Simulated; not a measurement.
## MgSc: the effect of target pressure

Crystal: MgSc.

```xyz
2
Lattice="3.5965 0.0000 0.0000 0.0000 3.5965 0.0000 0.0000 0.0000 3.5965" Properties=species:S:1:pos:R:3 pbc="T T T"
Sc    1.7982    1.7982    1.7982
Mg    0.0000    0.0000    0.0000
```

The cell comes from a database or a generator and needn't be the stable form of this composition.

Alike in all runs:

```yaml
Program: an electronic-structure code
Task: relaxation of cell and atoms
Functional: PBEsol
Potentials_or_basis: built-in PAW
Cutoff: "420 eV (not typed: the program's choice for these potentials)"
k_mesh: 7 × 7 × 7
Occupations: fermi-dirac, width 0.05 eV
Spin: no spin polarisation
```

Each run relaxes the cell or the atoms first.

| target pressure | relaxed volume (Å³/atom) |
| --- | --- |
| 0 GPa | 22.58 |
| 2 GPa | 21.77 |
| 5 GPa | 20.79 |
| 10 GPa | ? |
| 20 GPa | 17.63 |
| 30 GPa | 16.28 |

What does the run with target pressure 10 GPa give?

Relaxed volume 19.49 Å³/atom.

Worked out: In Murnaghan's law V^(-B') rises as a straight line in P. The other rows fit best with B' = 3.0, V0 = 22.56 Å³/atom and B0 = 54 GPa, which gives 19.49 Å³/atom at 10 GPa, against the run's 19.49.

Caveats: the plane-wave basis is chosen anew once the cell has moved, so the energies of steps on either side of that aren't comparable; the PAW data sets come from PBE, with cores solved anew for the run's functional, which leaves a small shift of forces and pressure; the volume moved by over 15 % (some runs).

Run times: 6 timed runs behind this (PBEsol cell relaxation; inputs of 2 atoms) needed 2.6 to 4.6 s of wall time each (median 3.1 s), on 2 threads of Arm Neoverse V1. Launch command: `dft run input.yaml --threads 2 --pin off --max-ram 5632MiB --backend cpu --events-out ev --progress --plain --runs-dir out`. The hosts were shared with other jobs. The program was a development build.
